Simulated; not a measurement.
The system is TiMo.

```
Mo Ti
1.0
     1.59357   -2.36042    0.00000
     1.59357    2.36042    0.00000
     0.00000    0.00000    4.25072
Mo Ti
1 1
Direct
  0.00000 0.00000 0.00000
  0.50000 0.50000 0.50000
```

The cell comes from a database or a generator and needn't be the stable form of this composition.

Base run:

```yaml
Program: an electronic-structure code
Functional: PBEsol
Potentials_or_basis: all-electron LAPW, scalar-relativistic
Cutoff: 262 eV
Density_cutoff: 1049 eV
Basis_error_allowed: 0.001 eV/atom
k_mesh: 10 × 10 × 6
Occupations: fermi-dirac, width 0.05 eV
Spin: no spin polarisation
```

Its results: pressure -6.6 GPa.

The run is repeated on the same cell with these changes: functional from PBEsol to LDA. What comes out?

Pressure -11.4 GPa.

LDA binds more tightly than PBEsol, so the same cell stands under less pressure.

Not every run made on this cell is shown here.

Wall-clock times with 2 atoms in the input: PBEsol single point, 26 s on one thread of AMD EPYC 7R43 (Zen 3); LDA band structure, 38 s on one thread of Arm Neoverse V1. Each time covers all that its run computed. The hosts were shared with other jobs. The program was a development build.
